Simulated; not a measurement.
**BeS: convergence with smearing width**

Input of the first run (smearing width 0.3 eV); the others differ in this setting and in those tied to it:

Contents of input.yaml:

```yaml
crystal:
  lattice:
    - [0.0, 2.425, 2.425]
    - [2.425, 0.0, 2.425]
    - [2.425, 2.425, 0.0]
  atoms:
    - { symbol: S, position: [0.750372, 0.745944, 0.748664] }
    - { symbol: Be, position: [0.00199, -0.006401, 0.00181] }
kpoints:
  mp_grid: { grid: [5, 5, 5] }
scf:
  occupations: { method: fermi_dirac, width: 0.3 }
hamiltonian:
  xc: pbe
  pseudopotentials: { kind: all_electron, lapw: { basis_error: 0.001 } }
output:
  forces: true
  stress: true
  eigenvalues: true
```

Potentials or basis: all-electron LAPW, scalar-relativistic.

Command:

```bash
$ dft run input.yaml --threads 1 --pin off --max-ram 3072MiB --backend cpu --events-out ev --progress --plain --runs-dir out
```

The cell isn't the ideal one: atoms moved at random, drawn with an rms of 0.02 Å.

Hardware: 1 thread of Intel(R) Xeon(R) Processor @ 2.50GHz (Skylake/Cascade Lake), on a shared host.

| smearing width | energy less the tightest run, at zero smearing (meV/atom) | SCF cycles | CPU time (s) | peak memory (GiB) |
| --- | --- | --- | --- | --- |
| 0.3 eV | 0.39 | 6 | 14 | 0.26 |
| 0.2 eV | 0.02 | 6 | 13 | 0.26 |
| 0.15 eV | 0.00 | 6 | 13 | 0.26 |
| 0.1 eV | 0.00 | 6 | 14 | 0.26 |
| 0.05 eV | 0.00 | 6 | 11 | 0.26 |
| 0.025 eV | 0.00 | 6 | 12 | 0.26 |
| 0.01 eV | 0.00 | 6 | 11 | 0.26 |

Against the tightest run, the energy stays within 1 meV/atom from 0.3 eV on. The tightest run that finished is the yardstick and may itself not be fully converged.

Caveat, for the tightest run too: the k mesh is coarse (spacing up to 0.45 Å⁻¹), so the values aren't converged; an odd mesh through Γ misses points on the zone boundary, where band edges often lie.
